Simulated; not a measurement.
## Ti₅Ge₃, one structure, two calculations

Cell: a COD entry whose atoms were relaxed with PBE, the cell held.

Space group P6_3/mcm (No. 193); a = 7.5370, c = 5.2230 Å, γ = 120.00°.

```csv
site,Wyckoff,site symmetry,x,y,z
Ti1,4d,3.2,0.3333,0.6667,0.0000
Ti5,6g,m2m,0.2498,0.0000,0.2500
Ge,6g,m2m,0.6102,0.0000,0.2500
```

One atom of each set is listed.

First run. Level of theory: DFT, PBE, plane waves and PAW, scalar-relativistic, 420 eV cutoff, Γ-centred 6×6×7 k-points, Fermi–Dirac smearing 0.05 eV.

```json
{"site": "Ti1", "V_zz (10²¹ V/m²)": "-1.73", "η": "0.00"}
{"site": "Ti5", "V_zz (10²¹ V/m²)": "-3.88", "η": "0.09"}
{"site": "Ge", "V_zz (10²¹ V/m²)": "7.87", "η": "0.65"}
```

Second run. The same atoms and settings, except that spin–orbit coupling is included (fully relativistic PAW files).

**Question.** Given the first result, estimate the second.

**Answer.** 

```json
{"site": "Ti1", "V_zz": "-1.73", "η": "0.00", "change of V_zz": "0.00"}
{"site": "Ti5", "V_zz": "-3.88", "η": "0.09", "change of V_zz": "0.00"}
{"site": "Ge", "V_zz": "7.87", "η": "0.65", "change of V_zz": "0.00"}
```

No V_zz moves by more than 0.01.

With no gap above 0.1 eV, as in a metal, the gradients converge slowly in k; expect changes of a tenth or more on a denser mesh.

Cost: of two timed runs behind this (inputs of 16 atoms), the shorter took 46 s of wall time and the longer 2.5 min, on 4 threads of Intel Xeon Platinum 8375C (Ice Lake). Launch command: `dft run input.yaml --threads 4 --pin off --max-ram 8192MiB --backend cpu --events-out ev --progress --plain --runs-dir out`. The hosts were shared, so the times are rough. The program was a development build.
